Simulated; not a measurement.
A calculation with the program of ScS (ASE script, structure from a POSCAR):

File run.py:

```python
import json

import ase.io
import numpy as np

import dft as az

atoms = ase.io.read("POSCAR", format="vasp")

calculation = (
    az.Crystal.from_ase(atoms)
    .calculation()
    .kpoints(9, 9, 9)
    .functional("pbesol")
    .pseudopotentials(kind="paw", partial_waves="polarizable")
    .scf(extra_bands=6)
    .occupations(method="tetrahedron")
    .band_structure(path=(((0.0, 0.0, 0.0), (0.5, 0.0, 0.5), (0.5, 0.25, 0.75), (0.375, 0.375, 0.75), (0.0, 0.0,
        0.0), (0.5, 0.5, 0.5), (0.625, 0.25, 0.625), (0.5, 0.25, 0.75), (0.5, 0.5, 0.5), (0.375, 0.375, 0.75)),
        ((0.625, 0.25, 0.625), (0.5, 0.0, 0.5))), intervals=14)
    .forces()
    .stress()
)
outcome = calculation.run(threads=2, events_out="events.jsonl")

report = outcome.report
for line in open("events.jsonl"):
    event = json.loads(line)
    if event["event"] == "scf_iter":
        d = event["data"]
        print(f"SCF {d['iter']:3d}  HF = {d['harris_foulkes_ev']:.6f} eV  dr2 = {d['dr2_ev']:.2e} eV")
    elif event["event"] in ("relax_step", "md_step"):
        d = event["data"]
        print(f"{event['event']} {d['step']:3d}  E = {d['lagrangian_ev']:.6f} eV")
np.set_printoptions(precision=5, suppress=True, linewidth=110)
print("converged:", report["converged"], "after", report["n_iterations"], "iterations")
print(f"free energy {report['free_energy_ev']:.6f} eV, Fermi level {report['fermi_energy_ev']:.4f} eV")
for key in ("band_edges_ev", "magnetization_mub", "site_moments_mub", "site_moments_nc_mub", "forces_ev_ang",
                "stress_gpa"):
    if report.get(key) is not None:
        print(key, np.array(report[key]), sep="\n")
```

The input POSCAR:

```
ScS
1.0
    0.0000000000      2.5830000000      2.5830000000
    2.5830000000      0.0000000000      2.5830000000
    2.5830000000      2.5830000000      0.0000000000
Sc S
1 1
Direct
    0.5000000000      0.5000000000      0.5000000000
    0.0000000000      0.0000000000      0.0000000000
```

Potentials or basis: built-in PAW polarizable.

Command:

```sh
$ python run.py
```

Write the same calculation in another form: native input, structure typed inline.

As run:

File input.yaml:

```yaml
crystal:
  lattice:
    - [0.0, 2.583, 2.583]
    - [2.583, 0.0, 2.583]
    - [2.583, 2.583, 0.0]
  atoms:
    - { symbol: Sc, position: [0.5, 0.5, 0.5] }
    - { symbol: S, position: [0.0, 0.0, 0.0] }
hamiltonian:
  xc: pbesol
  pseudopotentials: { kind: paw, partial_waves: polarizable }
kpoints:
  mp_grid: { grid: [9, 9, 9] }
  band_path:
    path:
      - [[0.0, 0.0, 0.0], [0.5, 0.0, 0.5], [0.5, 0.25, 0.75], [0.375, 0.375, 0.75], [0.0, 0.0, 0.0], [0.5, 0.5, 0.5], [0.625, 0.25, 0.625], [0.5, 0.25, 0.75], [0.5, 0.5, 0.5], [0.375, 0.375, 0.75]]
      - [[0.625, 0.25, 0.625], [0.5, 0.0, 0.5]]
    npoints: 14
scf:
  occupations: { method: tetrahedron }
  n_extra_bands: 6
output:
  forces: true
  stress: true
  fatbands: false
```

Potentials or basis: built-in PAW polarizable.

Run with:

```bash
$ dft run input.yaml --threads 2 --pin off --max-ram 5120MiB --backend cpu --events-out ev --progress --plain --runs-dir out
```

Both were run:

|  | ASE script, structure from a POSCAR | native input, structure typed inline |
| --- | --- | --- |
| Pressure | -1.2 GPa | -1.2 GPa |
| Band gap on the k mesh | none (metal or under the smearing width) | none (metal or under the smearing width) |

Keys that steer only the numerical path or the files written may differ.

Caveat: the PAW data sets come from PBE, with cores solved anew for the run's functional, which leaves a small shift of forces and pressure; with tetrahedron occupations forces and stress needn't match the slope of the energy.

Run times: of two timed runs behind this (PBEsol band structure; inputs of 2 atoms), the shorter took 1.3 s of wall time and the longer 2.1 s, on 2 threads of Arm Neoverse V1. The hosts were shared with other jobs. The program was a development build.
